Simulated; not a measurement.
K$_{3}$Sb: levels and charges under dearer methods

A database entry relaxed whole under r2SCAN at zero pressure (P6_3/mmc, No. 194):

```xyz
8
Lattice="6.0723 0.0000 0.0000 -3.0362 5.2588 0.0000 0.0000 0.0000 10.7631" Properties=species:S:1:pos:R:3 pbc="T T T"
K     0.0000    0.0000    2.6908
K     0.0000    0.0000    8.0723
K     0.0000    3.5059    6.2719
K     3.0362    1.7529    0.8903
K     0.0000    3.5059    9.8728
K     3.0362    1.7529    4.4912
Sb    0.0000    3.5059    2.6908
Sb    3.0362    1.7529    8.0723
```

Its volume is 42.96 Å³ an atom, +2.2 % against the entry's 42.02, which is old or was flagged in a check.

Single points on this cell with plane-wave PAW DFT (r2SCAN 500 eV, hybrids 420 eV; fermi-dirac occupations of width 0.020 eV; no moments): r2SCAN on a 6×6×4 Γ-centred mesh; r2SCAN with spin-orbit coupling on a 6×6×4 Γ-centred mesh.

How do gap, pressure and charges move from level to level?

The runs give:

```csv
level,"gap (eV), or kind",pressure (GPa),Bader charge of K (e),Bader charge of Sb (e)
r2SCAN,0.81,0.0,+0.71,-2.13
r2SCAN with spin-orbit coupling,0.69,0.0,+0.71,-2.12
```

Under r2SCAN the gap is 0.81 eV, over mesh and band path. Spin-orbit coupling moves the r2SCAN gap by -0.12 eV.

Caveats: the relaxation kept the start's symmetry; pressure is positive in compression.

Time and hardware: 3 timed runs behind this (inputs of 8 atoms) took 63 s to 7 min of wall time each, on 2 threads of Intel Xeon Platinum 8488C (Sapphire Rapids). Launch command: `dft run input.yaml --threads 2 --pin off --max-ram 5632MiB --backend cpu --events-out ev --progress --plain --runs-dir out`. The hosts were shared with other jobs. The program was a development build.
